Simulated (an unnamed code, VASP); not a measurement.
Given: the input of a run of VASP 6.6.1 on HgS.

The input POSCAR:

```
HgS
1.0
    0.0000000000      2.9258500000      2.9258500000
    2.9258500000      0.0000000000      2.9258500000
    2.9258500000      2.9258500000      0.0000000000
Hg S
1 1
Direct
    0.0000000000      0.0000000000      0.0000000000
    0.7500000000      0.7500000000      0.7500000000
```

File INCAR.step1:

```
PREC = Accurate
ENCUT = 600
EDIFF = 1E-5
ISMEAR = -1
SIGMA = 0.05
LREAL = F
LASPH = T
NELM = 80
ALGO = Normal
LWAVE = T
LCHARG = F
GGA = PE
```

File INCAR.step2:

```
PREC = Accurate
ENCUT = 600
EDIFF = 1E-6
ISMEAR = -1
SIGMA = 0.05
LREAL = F
LASPH = T
NELM = 80
ALGO = Normal
ISIF = 3
LWAVE = F
LCHARG = F
GGA = PE
LHFCALC = T
AEXX = 1.0
ALDAC = 0.0
AGGAC = 0.0
PRECFOCK = Normal
HFRCUT = -1
IBRION = 2
NSW = 40
EDIFFG = -0.01
ISTART = 1
```

KPOINTS

```
regular mesh
0
Gamma
  4 4 4
```

Potentials or basis: VASP PAW PBE potentials, release 64 (Hg, S).

The run is started by

```sh
$ cat potpaw_PBE.64/Hg/POTCAR potpaw_PBE.64/S/POTCAR > POTCAR
$ cp INCAR.step1 INCAR
$ mpirun -np 1 vasp_std > vasp.out
$ cp INCAR.step2 INCAR
$ mpirun -np 1 vasp_std > vasp.out
```

Q: Translate it to the unnamed code. Potentials there: unnamed-code PAW.

A: As run (the cutoff follows the program's own potentials):

input.yaml

```yaml
crystal:
  lattice:
    - [0.0, 2.92585, 2.92585]
    - [2.92585, 0.0, 2.92585]
    - [2.92585, 2.92585, 0.0]
  atoms:
    - { symbol: Hg, position: [0.0, 0.0, 0.0] }
    - { symbol: S, position: [0.75, 0.75, 0.75] }
hamiltonian:
  xc: hf
  pseudopotentials: { kind: paw }
kpoints:
  mp_grid: { grid: [4, 4, 4] }
scf:
  occupations: { method: fermi_dirac, width: 0.05 }
output:
  forces: true
  stress: true
  eigenvalues: true
relax:
  f_tol: 0.01
  max_steps: 40
  cell: { stress_tol: 0.05 }
```

Potentials or basis: unnamed-code PAW.

Launch:

```bash
$ dft run input.yaml --threads 2 --pin off --max-ram 5632MiB --backend cpu --events-out ev --progress --plain --runs-dir out
```

Both were run:

|  | VASP | unnamed code | unnamed code less VASP |
| --- | --- | --- | --- |
| gap on the k mesh at the Fermi level, each at its own relaxed structure (eV) | 6.35 | 6.39 | +0.032 |
| relaxed volume (Å³/atom) | 27.81 | 27.88 | +0.069 |
| relaxed cell length with the largest relative difference (Å) | 4.285 | 4.288 | +0.0035 |
| energy change over the relaxation (meV/atom) | -60 | -64 | -3.5 |

The two sets of potentials don't hold the same shells in valence.

Caveats: the k mesh is coarse (spacing up to 0.46 Å⁻¹), so the values aren't converged, least of all with exact exchange; spin-orbit coupling is left out, which moves the levels of the heavy elements; the volume moved by +11 % from the deposited cell, more than functionals usually miss; the PAW data sets were made with another functional, which shifts forces and pressure a little (VASP); the plane-wave basis is chosen anew once the cell has moved, so the energies of steps on either side of that aren't comparable (unnamed code); the pressure holds a Pulay correction of +0.4 GPa for the finite cutoff (unnamed code); the PAW data sets come from PBE, with cores solved anew for the run's functional, which leaves a small shift of forces and pressure (unnamed code). Zero-point motion and thermal expansion aren't in these numbers.

Time and hardware:

- unnamed code: 79 s of wall time on 2 threads of an Intel Xeon at 2.7 GHz, started by `dft run input.yaml --threads 2 --pin off --max-ram 5632MiB --backend cpu --events-out ev --progress --plain --runs-dir out`.

Each time is that of a single run on a shared host, so it is rough. The unnamed code's time covers its whole relaxation, of 5 steps. The unnamed code was a development build.
